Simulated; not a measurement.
NiSe (Sederholmite) under changes of volume

One of the cells (15.545 Å³/atom); the others are scaled copies at fixed shape and fractional positions:

```
Se Ni
1.0
     3.66130    0.00000    0.00000
    -1.83065    3.17078    0.00000
     0.00000    0.00000    5.35620
Se Ni
2 2
Direct
  0.66667 0.33333 0.75000
  0.33333 0.66667 0.25000
  0.00000 0.00000 0.50000
  0.00000 0.00000 0.00000
```

```yaml
Program: an electronic-structure code
Functional: PBE
Potentials_or_basis: all-electron LAPW, scalar-relativistic
Cutoff: 295 eV (chosen from the basis error)
Basis_error_allowed: 0.001 eV/atom
k_mesh: 8 × 8 × 5
Occupations: fermi-dirac, width 0.05 eV
Spin: collinear spin, ferromagnetic start
Starting_moments: "[0.0, 0.0, 1.0, 1.0] μB"
```

```tsv
volume (Å³/atom)	energy over the lowest point (meV/atom)	pressure (GPa)
14.613	?	?
14.923	9.24	5.1
15.234	2.09	2.3
15.545	0.00	-0.1
15.856	2.45	-2.3
16.167	8.95	-4.3
16.478	19.05	-6.0
```

Task: What does the run at 14.613 Å³/atom give?

Result: Energy over the lowest point 22.11 meV/atom; pressure 8.2 GPa.

Worked out: A Birch-Murnaghan fit of order 3 (a polynomial in V^(-2/3)) to the other rows has its minimum at 15.53 Å³/atom with B0 = V·E''(V) = 117 GPa and B' = 4.7 at fixed shape and positions, which overstates the stiffness. It gives 22.03 meV/atom at 14.613 Å³/atom, against the run's 22.11, and -dE/dV = 8.2 GPa, against 8.2.

Energies are extrapolated to zero smearing.

Caveats: the starting moments weren't kept.

Run times: 7 timed runs behind this (PBE single point; inputs of 4 atoms) took 24 to 33 s of wall time each (median 29 s), on 4 threads of Intel Xeon at 2.7 GHz. Launch command: `dft run input.yaml --threads 4 --pin off --max-ram 12288MiB --backend cpu --events-out ev --progress --plain --runs-dir out`. The hosts were shared, so the times are rough. The program was a development build.
